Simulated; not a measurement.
# SrB$_{6}$: computed properties

Method: DFT PBEsol, scalar-relativistic, plane waves, PAW.

Plane waves to 420 eV, a k mesh through Γ of 8×8×8 on the computed 7-atom cell and Gaussian smearing (0.01 eV); no spin polarisation.

The structure is relaxed at this level of theory with its symmetry kept. Whether it is the stable form of this composition wasn't checked.

Symmetry: Pm-3m, No. 221, cubic system. Conventional cell: a = 4.173 Å, b = 4.173 Å, c = 4.173 Å, α = 90.00°, β = 90.00°, γ = 90.00°. Around Sr (site symmetry m-3m) lie 24 B at 3.07 Å. B (site symmetry 4mm) has 5 B at 1.69 to 1.75 Å as nearest neighbours.

```
Volume per atom                                                   : 10.38 Å³
Formation energy from the elements' standard states (uncorrected) : -0.447 eV/atom
Kohn–Sham band gap                                                : zero, with almost no states at the Fermi level
Density of states at the Fermi level                              : 0.00 states/eV per cell (so small that it hangs on the mesh: a semimetal, or crossings between mesh points)
Löwdin character within 0.5 eV of the Fermi level                 : B 2p 91 %, unprojected 9 %
Bulk modulus                                                      : 151 GPa
Its pressure derivative                                           : 3.4
Bader charges (e)                                                 : Sr (1 in the cell) 1.49, B (6 in the cell) -0.25
```

The smearing is narrow for a metal on this mesh.

Cost: 8 of the runs behind this needed 0.59 to 18 s of wall time each (median 3.1 s), on 1 to 8 threads of Arm Neoverse V2 or Intel Xeon 6975P-C (Granite Rapids), where recorded. For example: PBEsol relaxation (4 runs), 2.9 to 3.1 s each on 2 threads; PBEsol cell relaxation, 6.3 s on 2 threads; PBEsol single point, 18 s on 2 threads. The times give a sense of scale, and aren't a controlled comparison. Some hosts were shared with other jobs. The program was a development build.
